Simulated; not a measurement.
A series in volume scale on AlN

Free energy against uniform scaling of the volume at fixed shape and fractions; periodic cell, basis, potentials, k mesh and filling as listed. The results are calculated, by an electronic-structure code.

The cell before it is scaled or strained (space group Fm-3m, No. 225):
```
AlN
1.0
      0.0000     1.9690     1.9690
      1.9690     0.0000     1.9690
      1.9690     1.9690     0.0000
Al N
1 1
Direct
  0.00000 0.00000 0.00000
  0.50000 0.50000 0.50000
```

Settings of every row: functional PBE; dispersion D3(BJ); potentials PAW; wave cutoff 435.38 eV; density cutoff 1741.5 eV; k mesh 8x8x8; k shift 0x0x0; occupations fixed; smearing width 0 eV; spin none; SCF threshold exponent -10.

```
row  volume scale  V (Å³/atom)  energy above lowest point (meV/atom)
  1           0.9         6.87                                   243
  2         0.925        7.061                                 171.2
  3          0.95        7.252                                     ?
  4         0.975        7.443                                  70.3
  5             1        7.634                                  38.2
  6         1.025        7.825                                  16.5
  7          1.05        8.015                                   4.1
  8         1.075        8.206                                     0
  9           1.1        8.397                                   3.2
```

Question: what energy above lowest point should row 3 give?

Worked fit of energy above lowest point. Take u = (V_r/V)^(2/3) − 1 with V_r = 7.7295 Å³ an atom, which is twice the finite (Eulerian) strain; such expansions in the strain, on which the Birch-Murnaghan equation of state is built, carry the rest volume and the bulk modulus. The shown rows have u = 0.08176, 0.06216, 0.0255, 0.00832, -0.00815, -0.02389, -0.0391, -0.05372. Least squares give energy above lowest point = 26.11 + 1314.7 × u + 16471 × u² − 1276 × u³ meV/atom; a parabola predicts inner rows, each left out in turn, worse (root mean square 0.099 against 0.041 meV/atom). All shown rows lie on it to the printed digit. Its lowest point lies at u = -0.0397, or V = 8.214 Å³ an atom, and the curvature there gives the bulk modulus at fixed shape and fractions, B = (4/9)(1 + u)² E″(u)/V = 266 GPa. The withheld row has u = 0.04343, so the fit gives 26.11 + 1314.7 × (0.04343) + 16471 × (0.04343)² − 1276 × (0.04343)³ = 114.2 meV/atom.

The calculation gave 114.1 meV/atom. The fit lies 0.1 meV/atom (0.041 % of the column's range) above it, one unit of the last digit.

Timing: 9 timed runs behind this (inputs of 2 atoms) took 0.25 to 0.35 s of wall time each (median 0.25 s), on one thread of Arm Neoverse V1. The hosts were shared, and the program was a development build.
